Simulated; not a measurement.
# Zr as a strained film

Theory: DFT PBE, scalar-relativistic, plane waves, PAW. (420 eV cutoff, 15×15×8 k-mesh, Gaussian smearing of 0.10 eV, no spin polarisation)

The relaxed crystal:

```
CELL_PARAMETERS angstrom
3.23189 0.00000 0.00000
-1.61595 2.79890 0.00000
0.00000 0.00000 5.17008
ATOMIC_POSITIONS crystal
Zr 0.33333 0.66667 0.25000
Zr 0.66667 0.33333 0.75000
```

The a-b plane is strained alike in both directions, as on a substrate, while c and the atoms relax within the symmetry that the strain leaves. Stress is positive in compression; energies are free energies at the smearing used, per atom. In a metal the modulus and the response of c depend on the k mesh and the smearing, and in simple metals such as Al they can be off by tens of per cent.

```tsv
strain (%)	c (Å)	σ in plane (GPa)	ΔE (meV/atom)
-4.5	5.4069	6.28	43.19
-3.0	5.3153	4.35	19.82
-1.5	5.2351	2.33	5.10
+0.0	5.1701	0.00	0.00
+1.5	5.1132	-2.31	5.14
+3.0	5.0581	-4.44	20.07
+4.5	5.0019	-6.34	43.99
```

Task: Get the biaxial modulus twice, from the stresses and from the energies of the innermost pair.

Result: From stress: M = −Δσ/Δε = (2.33 − (-2.31)) / 0.030 = 155 GPa. Two in-plane directions each store σε/2, so the energy density is Mε²: M = (mean ΔE)/(V ε²) = 5.12 meV / (23.384 Å³ × 0.015²) × 0.16022 GPa Å³/meV = 156 GPa. The two agree.

Task: How well does Mε², with M from the stresses, predict the outermost points?

Result: 45.7 meV predicted against 43.2 computed at -4.5 %; 45.7 meV predicted against 44.0 computed at +4.5 %. The departures hold terms beyond second order and the noise of the energies.

Task: How does c respond, and up to what thickness can a film with 1 % or 2 % misfit stay coherent on a thick substrate?

Result: c answers with ε_c = −0.79 ε. In an isotropic solid that ratio is 2ν/(1 − ν), so ν = r/(2 + r) = 0.28. A film of thickness h stores Mε²h per area, 15.5 mJ/m² per nm at 1 %. The Matthews–Blakeslee balance for pure edge misfit dislocations, h = b/(8πf(1 + ν)) × (ln(h/b) + 1), with b taken as the in-plane vector a = 3.23 Å, solved by iteration, gives 3.3 nm at f = 1 % and 1.1 nm at 2 %. This is an isotropic estimate in which the moduli cancel; the real Burgers vector, glide system, anisotropy and slow kinetics can shift it by a factor of a few, mostly upward.

Wall-clock times with 2 atoms in the input, where recorded: PBE single point, 10 s; PBE cell relaxation (6 runs), 37 to 46 s each. They ran on one thread (processor not recorded). The times give a sense of scale, and aren't a controlled comparison. The program was a development build.
